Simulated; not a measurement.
Crystal: HfPRu.

```
CELL_PARAMETERS angstrom
6.39821 0.00000 0.00000
-3.19910 5.54101 0.00000
0.00000 0.00000 3.76749
ATOMIC_POSITIONS crystal
Hf 0.58351 0.00000 0.50000
Hf 0.41649 0.41649 0.50000
Hf 0.00000 0.58351 0.50000
Ru 0.00000 0.24640 0.00000
Ru 0.75360 0.75360 0.00000
Ru 0.24640 0.00000 0.00000
P 0.00000 0.00000 0.50000
P 0.33333 0.66667 0.00000
P 0.66667 0.33333 0.00000
```

The cell comes from a database or a generator and needn't be the stable form of this composition.

Base run:

```yaml
Program: an electronic-structure code
Functional: PBEsol
Potentials_or_basis: built-in PAW
Cutoff: "420 eV (not typed: the program's choice for these potentials)"
k_mesh: 5 × 5 × 7
Occupations: fermi-dirac, width 0.05 eV
Spin: no spin polarisation
Hubbard_terms: Hf d U = 8 eV, Ru d U = 8 eV
```

Its results: band gap on the k mesh none (metal or under the smearing width); pressure 8.5 GPa; largest force 1.108 eV/Å.

Problem. The run is repeated on the same cell with these changes: hubbard terms from Hf d U = 8 eV, Ru d U = 8 eV to Hf d U = 5 eV, Ru d U = 5 eV. What comes out?

Solution. Band gap on the k mesh none (metal or under the smearing width); pressure 2.6 GPa; largest force 0.526 eV/Å.

Caveats: U without spin polarisation on a metal has little footing; the PAW data sets come from PBE, with cores solved anew for the run's functional, which leaves a small shift of forces and pressure; the U is typed as a test and isn't derived for this compound; the density of states is complete only up to the lowest level of the last band computed; forces of over 1 eV/Å show positions far from the minimum, so gaps and moduli don't describe the material at rest (some runs).

Of two timed runs behind this (inputs of 9 atoms), the shorter took 36 s of wall time and the longer 37 s, on 4 threads of Arm Neoverse V2. Launch command: `dft run input.yaml --threads 4 --pin off --max-ram 11264MiB --backend cpu --events-out ev --progress --plain --runs-dir out`. The hosts were shared, so the times are rough. The program was a development build.
